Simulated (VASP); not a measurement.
# GaN (P1) in VASP: a series of runs

The runs below take GaN through Born charges and dielectric tensor, optical spectrum, density of states, electric field gradients, with LDA.

Everything below comes from runs of VASP 6.6.1. Logs are shortened: lines on timing, memory, paths and dates and some standing lists are left out, and cuts for length are marked.

### Step 1. The cell of the first run

The typed cell holds 2 atoms: a = 3.025 Å, b = 3.257 Å, c = 3.307 Å, α = 51.39°, β = 57.00°, γ = 57.50°.

The cell comes from a database or a generator and needn't be the stable form of this composition.

### Step 2. Born charges and dielectric tensor, LDA

Contents of INCAR:

```
PREC = Accurate
ENCUT = 520
EDIFF = 1E-8
ISMEAR = 0
SIGMA = 0.02
LREAL = F
LASPH = T
NELM = 60
ALGO = Normal
ISIF = 2
LWAVE = F
LCHARG = F
GGA = CA
LEPSILON = T
IBRION = 8
```

Contents of KPOINTS:

```
Automatic mesh
0
Gamma
  8 8 8
```

Contents of POSCAR:

```
GaN
1.0
    0.1762338800      2.1539029300      2.1171775100
    2.4553356000      0.1589258100      2.1344855800
    2.4741068700      2.1899822700      0.1401545300
Ga N
1 1
Direct
    0.9615268000      0.0024705200      0.0485925200
    0.7884732000      0.7475294800      0.7014074800
```

Potentials or basis: VASP PAW LDA potentials, release 64 (Ga_d, N).

The run is started by

```
cat potpaw_LDA.64/Ga_d/POTCAR potpaw_LDA.64/N/POTCAR > POTCAR
mpirun -np 1 vasp_std > vasp.out
```

OUTCAR:

```text
PREC = Accurate
   ENCUT = 520
   EDIFF = 1E-8
   ISMEAR = 0
   LREAL = F
   LASPH = T
   NELM = 60
   ISIF = 2
   GGA = CA
   LEPSILON = T
   IBRION = 8

 ion  position               nearest neighbor table
   1  0.962  0.002  0.049-   2 1.62   2 1.81   2 2.02   2 2.14
   2  0.788  0.748  0.701-   1 1.62   1 1.81   1 2.02   1 2.14

  LATTYP: Found a triclinic cell.
 ALAT       =     2.8465591582
 B/A-ratio  =     1.8080536065
 C/A-ratio  =     1.9591539001
 COS(alpha) =     0.0043318562
 COS(beta)  =     0.5212124269
 COS(gamma) =     0.8184643956

  Lattice vectors:

 A1 = (  -0.0187712700,  -2.0310564600,   1.9943310500)
 A2 = (   2.4365643300,  -1.8721306500,   4.1288166300)
 A3 = (  -4.7719798600,  -2.2260616100,   1.8368684500)

Analysis of symmetry for initial positions (statically):
=====================================================================
 Subroutine PRICEL returns:
 Original cell was already a primitive cell.

 Routine SETGRP: Setting up the symmetry group for a
 triclinic supercell.

 Subroutine GETGRP returns: Found  1 space group operations
 (whereof  1 operations were pure point group operations)
 out of a pool of  2 trial point group operations.

The static configuration has the point symmetry C_1 .

Analysis of symmetry for dynamics (positions and initial velocities):
=====================================================================
 Subroutine PRICEL returns:
 Original cell was already a primitive cell.

 Routine SETGRP: Setting up the symmetry group for a
 triclinic supercell.

 Subroutine GETGRP returns: Found  1 space group operations
 (whereof  1 operations were pure point group operations)
 out of a pool of  2 trial point group operations.

The dynamic configuration has the point symmetry C_1 .

 Subroutine INISYM returns: Found  1 space group operations
 (whereof  1 operations are pure point group operations),
 and found     1 'primitive' translations

----------------------------------------------------------------------------------------

                                     Primitive cell

  volume of cell :      20.3654

  direct lattice vectors                    reciprocal lattice vectors
     0.176233880  2.153902930  2.117177510    -0.228436559  0.242411588  0.244725456
     2.455335600  0.158925810  2.134485580     0.212845959 -0.255993636  0.242716905
     2.474106870  2.189982270  0.140154530     0.209227017  0.236784094 -0.258307506

  length of vectors
     3.025358957  3.257293203  3.307093957     0.413324556  0.412004418  0.408124270

  position of ions in fractional coordinates (direct lattice)
     0.961526800  0.002470520  0.048592520
     0.788473200  0.747529480  0.701407480

  ion indices of the primitive-cell ions
   primitive index   ion index
                 1           1
                 2           2

----------------------------------------------------------------------------------------

 KPOINTS: Automatic mesh

Automatic generation of k-mesh.
 Grid dimensions read from file:
 generate k-points for:    8    8    8

 Generating k-lattice:

  Cartesian coordinates                     Fractional coordinates (reciprocal lattice)
    -0.028554570  0.030301448  0.030590682     0.125000000  0.000000000  0.000000000
     0.026605745 -0.031999205  0.030339613     0.000000000  0.125000000  0.000000000
     0.026153377  0.029598012 -0.032288438     0.000000000  0.000000000  0.125000000

  Length of vectors
     0.051665569  0.051500552  0.051015534

  Shift w.r.t. Gamma in fractional coordinates (k-lattice)
     0.000000000  0.000000000  0.000000000

 Subroutine IBZKPT returns following result:
[... 491 lines left out ...]

 VOLUME and BASIS-vectors are now :
 -----------------------------------------------------------------------------
  energy-cutoff  :      520.00
  volume of cell :       20.37
      direct lattice vectors                 reciprocal lattice vectors
     0.176233880  2.153902930  2.117177510    -0.228436559  0.242411588  0.244725456
     2.455335600  0.158925810  2.134485580     0.212845959 -0.255993636  0.242716905
     2.474106870  2.189982270  0.140154530     0.209227017  0.236784094 -0.258307506

 POSITION                                       TOTAL-FORCE (eV/Angst)
 -----------------------------------------------------------------------------------
      0.29574      2.17784      2.04781        -6.052045     -3.902644      3.483815
      3.70975      3.35317      3.36323         6.052045      3.902644     -3.483815
 -----------------------------------------------------------------------------------
    total drift:                               -0.000217     -0.000008     -0.000192

  FREE ENERGIE OF THE ION-ELECTRON SYSTEM (eV)
  ---------------------------------------------------
  free  energy   TOTEN  =       -12.5234580562 eV

  energy  without entropy=      -12.5234580562  energy(sigma->0) =      -12.52345806

 HEAD OF MICROSCOPIC STATIC DIELECTRIC TENSOR (INDEPENDENT PARTICLE, excluding Hartree and local field effects)
 ------------------------------------------------------
           6.798326     0.383064     0.393664
           0.382837     6.107989     0.663559
           0.392928     0.663182     6.071875
 ------------------------------------------------------

 Free energy of the ion-electron system (eV)
  ---------------------------------------------------
  ---------------------------------------------------
  free energy    TOTEN  =        -0.32700407 eV

  energy without entropy =       -0.32700407

------------------------ aborting loop because EDIFF is reached ----------------------------------------

--------------------------------------- Ionic step        2  -------------------------------------------

------------------------ aborting loop because EDIFF is reached ----------------------------------------

--------------------------------------- Ionic step        3  -------------------------------------------

------------------------ aborting loop because EDIFF is reached ----------------------------------------

 PIEZOELECTRIC TENSOR FIELD DIRECTION 3  (e Angst)
 -----------------------------------------------------------------------------
     0.11658  1.39458  0.28131           ( -0.04100  0.10112 -0.02675)
     1.39458  0.13648  0.16587           (  0.10112 -0.03836 -0.00073)
     0.28131  0.16588 -0.34540           ( -0.02675 -0.00073 -0.09540)

 PIEZOELECTRIC TENSOR FIELD DIRECTION 3  (C/m^2)
 -----------------------------------------------------------------------------
     0.09171  1.09714  0.22131
     1.09713  0.10737  0.13049
     0.22131  0.13050 -0.27173

--------------------------------------- Ionic step        4  -------------------------------------------
[... 17 lines left out ...]
------------------------ aborting loop because EDIFF is reached ----------------------------------------

--------------------------------------- Ionic step        9  -------------------------------------------

 Free energy of the ion-electron system (eV)
  ---------------------------------------------------
  ---------------------------------------------------
  free energy    TOTEN  =        -0.23368225 eV

  energy without entropy =       -0.23368225

------------------------ aborting loop because EDIFF is reached ----------------------------------------

 INTERNAL STRAIN TENSOR  FOR ION    2  DIRECTION 3   (eV/Angst):
 -----------------------------------------------------------------------------
     7.41141 20.79944-13.76712
    20.66529  8.96715 -4.06855
   -14.08356 -4.17549 -5.66692

 MACROSCOPIC STATIC DIELECTRIC TENSOR (including local field effects in DFT)
 ------------------------------------------------------
           6.552192     0.348861     0.371494
           0.348577     5.902675     0.620531
           0.370675     0.620112     5.848084
 ------------------------------------------------------

 PIEZOELECTRIC TENSOR (including local field effects)  for field in x, y, z        (e  Angst)
          XX          YY          ZZ          XY          YZ          ZX
  --------------------------------------------------------------------------------
  x     0.63820     0.02239    -0.04709     0.17521     1.23828    -0.05078
  y     0.20351     0.06133     0.11007     0.30942     0.00208     1.37675
  z     0.11658     0.13648    -0.34540     1.39458     0.16588     0.28131

 PIEZOELECTRIC TENSOR (including local field effects)  for field in x, y, z        (C/m^2)
          XX          YY          ZZ          XY          YZ          ZX
  --------------------------------------------------------------------------------
  x     0.50208     0.01761    -0.03705     0.13784     0.97417    -0.03995
  y     0.16010     0.04825     0.08659     0.24343     0.00164     1.08311
  z     0.09171     0.10737    -0.27173     1.09713     0.13050     0.22131

 BORN EFFECTIVE CHARGES (including local field effects) (in |e|, cummulative output)
 ---------------------------------------------------------------------------------
 ion    1
    1     3.03423     0.09661     0.04339
    2     0.08270     2.63880     0.10484
    3     0.07563     0.12468     2.60462
 ion    2
    1    -3.03423    -0.09661    -0.04339
    2    -0.08270    -2.63880    -0.10484
    3    -0.07563    -0.12468    -2.60462

 INTERNAL STRAIN TENSOR FOR ION    2 for displacements in x,y,z  (eV/Angst):
          X           Y           Z          XY          YZ          ZX
  --------------------------------------------------------------------------------
  x    -8.80408   -23.58820   -17.60112   -12.31996    20.87645     4.62276
  y   -15.94233    -8.32820    -7.23029   -19.95211     5.99762    20.88287
  z     7.41141     8.96715    -5.66692    20.66529    -4.17549   -13.76712

 SECOND DERIVATIVES (NOT SYMMETRIZED)
 ------------------------------------
               1X          1Y          1Z          2X          2Y          2Z
  1X   -19.586049  -13.573638   11.529106   19.586049   13.573638  -11.529106
  1Y   -13.574130  -24.375335   23.330615   13.574130   24.375335  -23.330615
  1Z    11.530030   23.330072  -19.371841  -11.530030  -23.330072   19.371841
  2X    19.582471   13.577189  -11.522405  -19.582471  -13.577189   11.522405
  2Y    13.577666   24.374227  -23.321712  -13.577666  -24.374227   23.321712
  2Z   -11.524588  -23.322745   19.363301   11.524588   23.322745  -19.363301

 Eigenvectors and eigenvalues of the dynamical matrix
 ----------------------------------------------------

   1 f  =   33.775602 THz   212.218368 2PiTHz 1126.632819 cm-1   139.684604 meV
             X         Y         Z           dx          dy          dz
      0.295743  2.177845  2.047807    -0.186089   -0.272011    0.242155
      3.709749  3.353166  3.363234     0.415241    0.606972   -0.540280
[... 21 lines left out ...]
   6 f/i=    5.801070 THz    36.449196 2PiTHz  193.502856 cm-1    23.991286 meV
             X         Y         Z           dx          dy          dz
      0.295743  2.177845  2.047807    -0.013367    0.277695    0.300252
      3.709749  3.353166  3.363234     0.031947   -0.618082   -0.670455

--------------------------------------------------------------------------------------------------------

 MACROSCOPIC STATIC DIELECTRIC TENSOR IONIC CONTRIBUTION
 ------------------------------------------------------
           6.421719    -1.233176     1.692493
          -1.233176     0.927237    -0.945032
           1.692493    -0.945032     1.002860
 ------------------------------------------------------

 ELASTIC MODULI CONTR FROM IONIC RELAXATION (kBar)
 Direction    XX          YY          ZZ          XY          YZ          ZX
 --------------------------------------------------------------------------------
 XX        -523.0979   -638.3950   -307.3244   -844.0712    476.2447    638.2291
 YY        -638.3950  -2452.4772  -2056.2403   -744.8571   2250.6867    -32.2498
 ZZ        -307.3244  -2056.2403  -1869.5756   -209.3107   1957.0571   -439.9711
 XY        -844.0712   -744.8571   -209.3107  -1410.6214    483.8761   1168.1232
 YZ         476.2447   2250.6867   1957.0571    483.8761  -2099.1687    228.1979
 ZX         638.2291    -32.2498   -439.9711   1168.1232    228.1979  -1171.8991
 --------------------------------------------------------------------------------

 PIEZOELECTRIC TENSOR IONIC CONTR  for field in x, y, z        (C/m^2)
          XX          YY          ZZ          XY          YZ          ZX
  --------------------------------------------------------------------------------
  x     0.47111     3.54220     3.25787     0.25436    -3.38924     0.86355
  y     0.45351    -0.29262    -0.58360     0.87602     0.43123    -0.96346
  z    -0.36434     0.58551     0.82090    -0.76351    -0.69604     0.94389
```

Run time: 15 min. Hardware: 1 thread of Intel Xeon Platinum 8259CL at 2.50GHz (Skylake/Cascade Lake), shared host; peak memory 0.33 GiB.

Results:

```yaml
Band_gap_on_the_k_mesh: 1.74 eV, direct
Electronic_dielectric_tensor_diagonal: 6.55, 5.90, 5.85
Born_charges_mean_of_the_diagonal: Ga +2.76; N -2.76 e
Highest_phonon_frequency_at_Γ_LO-TO_splitting_left_out: 1127 cm⁻¹
Most_unstable_mode: 194i cm⁻¹
```

Levels at points of the mesh, in eV from the valence-band top:
```tsv
k point	band 6	band 7	band 8	band 9	band 10	band 11	band 12	band 13
(0.00, 0.00, 0.00)	-13.78	-0.89	-0.30	0.00	1.74	9.58	11.47	12.36
(0.50, 0.00, 0.00)	-12.04	-7.65	-1.96	-1.07	2.75	8.90	9.54	12.78
(0.00, 0.50, 0.00)	-11.90	-8.20	-2.73	-0.47	4.27	8.50	10.19	11.49
(0.50, 0.50, 0.00)	-11.39	-6.72	-3.97	-3.11	2.03	6.22	11.97	13.25
(0.00, 0.00, 0.50)	-12.06	-8.75	-2.44	-0.84	4.96	8.46	10.95	11.44
(0.50, 0.00, 0.50)	-11.54	-6.73	-3.95	-2.88	2.54	5.98	11.12	13.60
(0.00, 0.50, 0.50)	-12.25	-7.77	-2.85	-2.39	3.86	8.23	10.12	14.82
(0.50, 0.50, 0.50)	-12.72	-8.01	-1.01	-0.54	4.98	8.07	10.67	14.19
```

Phonon frequencies in cm⁻¹ (negative: imaginary):
```tsv
q point	frequencies
(0.000, 0.000, 0.000)	-194 0 0 0 495 1127
```

Electronic dielectric tensor:
```
6.55 0.35 0.37
0.35 5.90 0.62
0.37 0.62 5.85
```

Born effective charge tensors (e):
atom 1, Ga
```
3.03 0.10 0.04
0.08 2.64 0.10
0.08 0.12 2.60
```
atom 2, N
```
-3.03 -0.10 -0.04
-0.08 -2.64 -0.10
-0.08 -0.12 -2.60
```

Caveat: some modes are imaginary.

(Part 1 of 3 ends here.)
